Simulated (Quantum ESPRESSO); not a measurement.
**TiP under changes of volume**

One of the cells (18.905 Å³/atom); the others are scaled copies at fixed shape and fractional positions:

```
Ti P
1.0
     4.23391    0.00000    0.00000
    -2.11696    3.66667    0.00000
     0.00000    0.00000    4.87092
Ti P
2 2
Direct
  0.33333 0.66667 0.25000
  0.66667 0.33333 0.75000
  0.66667 0.33333 0.25000
  0.33333 0.66667 0.75000
```

The cell comes from a database or a generator and needn't be the stable form of this composition.

| Quantity | Value |
| --- | --- |
| Program | Quantum ESPRESSO 7.5 |
| Functional | PBE |
| Potentials or basis | SSSP 1.3 efficiency PBE |
| Cutoff | 748 eV |
| Density cutoff | 5987 eV |
| k mesh | 7 × 7 × 6 |
| Occupations | fermi-dirac, width 0.05 eV |
| Spin | no spin polarisation |

| volume (Å³/atom) | energy over the lowest point (meV/atom) | pressure (GPa) |
| --- | --- | --- |
| 17.770 | 25.14 | 7.5 |
| 18.148 | 10.86 | 4.7 |
| 18.526 | 2.67 | 2.3 |
| 18.905 | 0.00 | 0.1 |
| 19.283 | 2.31 | -1.9 |
| 19.661 | 9.13 | -3.7 |
| 20.039 | ? | ? |

Task: What does the run at 20.039 Å³/atom give?

Result: Energy over the lowest point 20.03 meV/atom; pressure -5.4 GPa.

Worked out: A Birch-Murnaghan fit of order 3 (a polynomial in V^(-2/3)) to the other rows has its minimum at 18.91 Å³/atom with B0 = V·E''(V) = 105 GPa and B' = 4.0 at fixed shape and positions, which overstates the stiffness. It gives 20.02 meV/atom at 20.039 Å³/atom, against the run's 20.03, and -dE/dV = -5.4 GPa, against -5.4.

Energies are extrapolated to zero smearing.

Time and hardware: 7 timed runs behind this (PBE single point; inputs of 4 atoms) took 38 to 47 s of wall time each (median 42 s), on one thread of Intel Xeon 6975P-C (Granite Rapids). Launch command: `OMP_NUM_THREADS=1 pw.x -in pw.in > pw.out`. The hosts were shared, so the times are rough.
